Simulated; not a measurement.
# Be2Ag: properties at the relaxed cell

One table from this session's results is given with a row withheld; the runs are named, their logs left out.

Computed with an electronic-structure code (DFT PBE, scalar-relativistic, plane waves, PAW, unless a step's input says otherwise).

### The system as given

It takes space group Fd-3m (No. 227, cubic). Conventional cell: a = 6.408 Å, b = 6.408 Å, c = 6.408 Å, α = 90.00°, β = 90.00°, γ = 90.00°. Around Be (site symmetry -3m) lie 6 Be at 2.27 Å. Around Ag (site symmetry -43m) lie 12 Be at 2.66 Å and 4 Ag at 2.77 Å.

Coordinates:

```
Be Ag
1.0
     0.00000    3.20410    3.20410
     3.20410    0.00000    3.20410
     3.20410    3.20410    0.00000
Be Ag
4 2
Direct
  0.62500 0.62500 0.62500
  0.12500 0.62500 0.62500
  0.62500 0.62500 0.12500
  0.62500 0.12500 0.62500
  0.00000 0.00000 0.00000
  0.25000 0.25000 0.25000
```

It is the result of an earlier relaxation at this level (volume 10.96 Å³/atom; gap on the mesh: none (metal)).

Set-up of the first run:

input.yaml

```yaml
crystal:
  lattice:
    - [0.0, 3.171737083, 3.171737083]
    - [3.171737083, 0.0, 3.171737083]
    - [3.171737083, 3.171737083, 0.0]
  atoms:
    - { symbol: Be, position: [0.625, 0.625, 0.625] }
    - { symbol: Be, position: [0.125, 0.625, 0.625] }
    - { symbol: Be, position: [0.625, 0.625, 0.125] }
    - { symbol: Be, position: [0.625, 0.125, 0.625] }
    - { symbol: Ag, position: [0.0, 0.0, 0.0] }
    - { symbol: Ag, position: [0.25, 0.25, 0.25] }
basis:
  ecutwfc: 420
kpoints:
  mp_grid: { grid: [10, 10, 10] }
hamiltonian:
  xc: pbe
scf:
  occupations: { method: gaussian, width: 0.1 }
output:
  forces: true
  stress: true
  eigenvalues: true
```

Started as:

```sh
dft run input.yaml --threads 1 --pin off --max-ram 2560MiB --backend cpu --events-out ev --progress --plain --runs-dir out
```

Among the steps run: Volume × 0.97; Volume × 1.03; Point at V/V0 = 0.94; Point at V/V0 = 1.06; The cell scaled to 0.91 of its volume; Point at V/V0 = 1.10; The cell scaled to 0.88 of its volume.

One table of the session follows, with a row left open; its other results are not shown here.

It belongs to the step «Energy against volume». 

| volume (Å³/atom) | energy above the lowest point (meV/atom) | pressure (GPa) |
| --- | --- | --- |
| 9.649 | 78.4 | 21.42 |
| 9.978 | 41.5 | 14.69 |
| 10.307 | ? | ? |
| 10.636 | 4.1 | 4.12 |
| 10.965 | 0.0 | -0.01 |
| 11.294 | 3.8 | -3.52 |
| 11.623 | 14.2 | -6.51 |
| 12.061 | 36.7 | -9.82 |

**Question.** Estimate the row for volume (Å³/atom) = 10.307.

Worked estimate for «energy above the lowest point (meV/atom)». A straight line through the neighbours (9.978, 41.5) and (10.636, 4.1) gives 41.5 + (4.1 − 41.5) × (10.307 − 9.978) / (10.636 − 9.978) = 22.8; a parabola fitted to 4 rows on both sides gives 17.3.

The run gave: energy above the lowest point (meV/atom): 17.4; pressure (GPa): 8.98. In «energy above the lowest point (meV/atom)» the line misses by +5.4 and the parabola by -0.1.

Wall time of the runs with 6 atoms in the input, where recorded: PBE single point (7 runs), 3.5 to 6.6 s each; PBE cell relaxation, 16 s. They ran on one thread (processor not recorded). This isn't a like-for-like benchmark. The program was a development build.
